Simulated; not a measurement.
Method: DFT PBE, scalar-relativistic, plane waves, PAW. Cutoff 420 eV, Γ-centred meshes of about 0.25 Å⁻¹ or finer for metals and 0.3 Å⁻¹ for insulators (2π included), Gaussian smearing. No spin polarisation.

All energies are static (0 K, no zero-point motion).

Compare these two cells of Ba2ZnP2, each relaxed at this level.

A.

```xyz
10
Lattice="8.0426 0.0000 0.0000 0.0000 8.0426 0.0000 0.0000 0.0000 4.4854" Properties=species:S:1:pos:R:3 pbc="T T T"
Ba    1.5086    5.5299    2.2427
Ba    6.5340    2.5127    2.2427
Ba    2.5127    1.5086    2.2427
Ba    5.5299    6.5340    2.2427
Zn    4.0213    4.0213    0.0000
Zn    0.0000    0.0000    0.0000
P     3.2390    7.2603    0.0000
P     4.8036    0.7823    0.0000
P     0.7823    3.2390    0.0000
P     7.2603    4.8036    0.0000
```

B.

```xyz
10
Lattice="6.7120 0.0000 0.0000 0.0000 6.7120 0.0000 0.0000 0.0000 6.4644" Properties=species:S:1:pos:R:3 pbc="T T T"
Ba    5.2482    5.2482    3.2322
Ba    1.4638    1.4638    3.2322
Ba    5.2482    1.4638    0.0000
Ba    1.4638    5.2482    0.0000
Zn    3.3560    3.3560    4.8483
Zn    3.3560    3.3560    1.6161
P     1.9788    1.9788    0.0000
P     4.7332    4.7332    0.0000
P     1.9788    4.7332    3.2322
P     4.7332    1.9788    3.2322
```

Problem. Which form is favoured at zero pressure, and by what margin per atom?

Solution. B is lower, by 143 meV/atom. A has space group P4/mbm (No. 127), 29.0 Å³/atom and no gap on its mesh; B has space group P4_2/mcm (No. 132), 29.1 Å³/atom and a gap of 0.47 eV. Counting P atoms around Ba and Zn (those within 1.25 times the shortest such distance or 1.15 times the sum of covalent radii; the shortest distance is added where it is long for a bond), A has Ba 6, Zn 4 from 3.3 Å and B has Ba 6, Zn 4. A holds P–P pairs (shortest 2.21 Å); in B the shortest P–P distance is 3.90 Å. Both come from trial cells of a structure search. A cell as deposited in COD, relaxed alike to Ibam, lies 54 meV/atom below the lower of the two.

Kohn–Sham gaps at this level usually fall short of measured ones. With atoms moved at random, B came back. A had no clear such test and can be a saddle point.

Time and hardware: 3 of the runs behind this (PBE cell relaxation; inputs of 10 atoms) took 2.4 to 4.3 min of wall time each, on one thread of Arm Neoverse V2. Launch command: `dft run input.yaml --threads 1 --pin off --max-ram 2560MiB --backend cpu --events-out ev --progress --plain --runs-dir out`. The hosts were shared, so the times are rough. The program was a development build.
